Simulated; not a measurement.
## A run on CsH that went wrong

Someone meant to compute CsH with PBE, plane waves and PAW and wrote this input.

```yaml
crystal:
  lattice:
    - [0.0, 3.188, 3.188]
    - [3.188, 0.0, 3.188]
    - [3.188, 3.188, 0.0]
  atoms:
    - { symbol: Cs, position: [0.0, 0.0, 0.0] }
    - { symbol: H, position: [0.5, 0.5, 0.5] }
basis:
  ecutwfc: 420
kpoints:
  mp_grid: { grid: [8, 8, 8] }
hamiltonian:
  xc: optb88
scf:
  occupations: { method: gaussian, width: 0.02 }
output:
  forces: true
  stress: true
  eigenvalues: true
```

From the log:

```text
Error: YAML parse error: error: line 14 column 7: hamiltonian.xc: unknown variant `optb88`, expected one of `lda`, `lda-pw`, `pw92`, `pbe`, `pbesol`, `rpbe`, `revpbe`, `blyp`, `pbe0`, `revpbe0`, `b3lyp`, `b3lyp5`, `hse06`, `wpbeh`, `hiss`, `lc_wpbe`, `cam_b3lyp`, `hf`, `r2scan`, `r2scanh`, `r2scan0`, `r2scan50`
  --> <input>:14:7
   |
12 |   mp_grid: { grid: [8, 8, 8] }
13 | hamiltonian:
14 |   xc: optb88
   |       ^ hamiltonian.xc: unknown variant `optb88`, expected one of `lda`, `lda-pw`, `pw92`, `pbe`, `pbesol`, `rpbe`, `revpbe`, `blyp`, `pbe0`, `revpbe0`, `b3lyp`, `b3lyp5`, `hse06`, `wpbeh`, `hiss`, `lc_wpbe`, `cam_b3lyp`, `hf`, `r2scan`, `r2scanh`, `r2scan0`, `r2scan50`
15 | scf:
16 |   occupations: { method: gaussian, width: 0.02 }
   |
```

Question: Which fault does the input hold?
A. A cutoff meant in rydberg typed as eV
B. One k-point for a metal
C. A functional's name that the program doesn't know
D. A charge on a gapped cell under fixed occupations
E. A relaxation cut at too few steps

Answer: C. The name isn't in the program's list. The cure is a listed name.

Fix:

```diff
 hamiltonian:
-  xc: optb88
+  xc: pbe
```

Result of the mended run: a pressure of 0.26 GPa, a gap on the mesh of 2.33 eV.